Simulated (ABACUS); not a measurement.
## VPbO3 under changes of volume

One of the cells (12.164 Å³/atom); the others are scaled copies at fixed shape and fractional positions:

```
Pb V O
1.0
     3.93257    0.00000    0.00000
     0.00000    3.93257    0.00000
     0.00000    0.00000    3.93257
Pb V O
1 1 3
Direct
  0.00000 0.00000 0.00000
  0.50000 0.50000 0.50000
  0.50000 0.00000 0.50000
  0.50000 0.50000 0.00000
  0.00000 0.50000 0.50000
```

The cell comes from a database or a generator and needn't be the stable form of this composition.

```yaml
Program: ABACUS 3.10.1
Functional: PBE
Potentials_or_basis: PseudoDojo NC SR 0.4.1 PBE standard
Cutoff: 1143 eV
Density_cutoff: 4572 eV
Basis: plane waves
k_mesh: 7 × 7 × 7
Occupations: fermi-dirac, width 0.05 eV
Spin: collinear spin, ferromagnetic start
Starting_moments: "[0.0, 2.0, 0.0, 0.0, 0.0] μB"
```

```tsv
volume (Å³/atom)	energy over the lowest point (meV/atom)	pressure (GPa)	moment (μB per cell)
11.434	5.90	6.0	0.00
11.677	0.00	1.8	0.00
11.920	3.53	-0.6	0.92
12.164	6.81	-3.9	0.98
12.407	?	?	?
12.650	27.47	-9.6	1.00
12.893	43.95	-12.1	1.00
```

Q: What does the run at 12.407 Å³/atom give?

A: Energy over the lowest point 14.93 meV/atom; pressure -6.9 GPa; moment 0.99 μB per cell.

The energies don't lie on one smooth curve, so no fit is given. The run at 11.677 Å³/atom lies farthest off, from a change of basis, grid or state.

Energies are extrapolated to zero smearing.

Time and hardware: 7 timed runs behind this (PBE equation of state; inputs of 5 atoms) took 27 to 30 s of wall time each (median 30 s), on 4 MPI ranks of Intel Xeon Platinum 8488C (Sapphire Rapids). Launch command: `OMP_NUM_THREADS=1 mpirun -np 4 abacus > log`. The hosts were shared with other jobs.
